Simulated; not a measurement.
ZnCdSe2:

```xyz
4
Lattice="4.1505 0.0000 0.0000 0.0000 4.1505 0.0000 0.0000 0.0000 5.9620" Properties=species:S:1:pos:R:3 pbc="T T T"
Cd    0.0000    0.0000    0.0000
Se    2.0752    0.0000    1.6331
Se    0.0000    2.0752    4.3289
Zn    2.0752    2.0752    2.9810
```

The cell comes from a database or a generator and needn't be the stable form of this composition.

Base run:

- Program: an electronic-structure code
- Functional: PBEsol
- Potentials or basis: all-electron LAPW, scalar-relativistic
- Cutoff: 280 eV (chosen from the basis error)
- Basis error allowed: 0.002 eV/atom
- k mesh: 7 × 7 × 5
- Occupations: fermi-dirac, width 0.05 eV
- Spin: no spin polarisation

Its results: band gap on the k mesh 0.66 eV, direct; pressure -1.2 GPa; largest force 0.050 eV/Å.

**Question.** The run is repeated on the same cell with these changes: functional from PBEsol to PBE. What comes out?

**Answer.** Band gap on the k mesh 0.78 eV, direct; pressure 1.7 GPa; largest force 0.033 eV/Å.

PBE binds less tightly than PBEsol, so the same cell stands under more pressure.

Wall times with 4 atoms in the input: PBE band structure, 45 s; PBEsol band structure, 49 s. They ran on 2 threads of Intel Xeon at 2.7 GHz. This isn't a like-for-like benchmark. The hosts were shared, and the program was a development build.
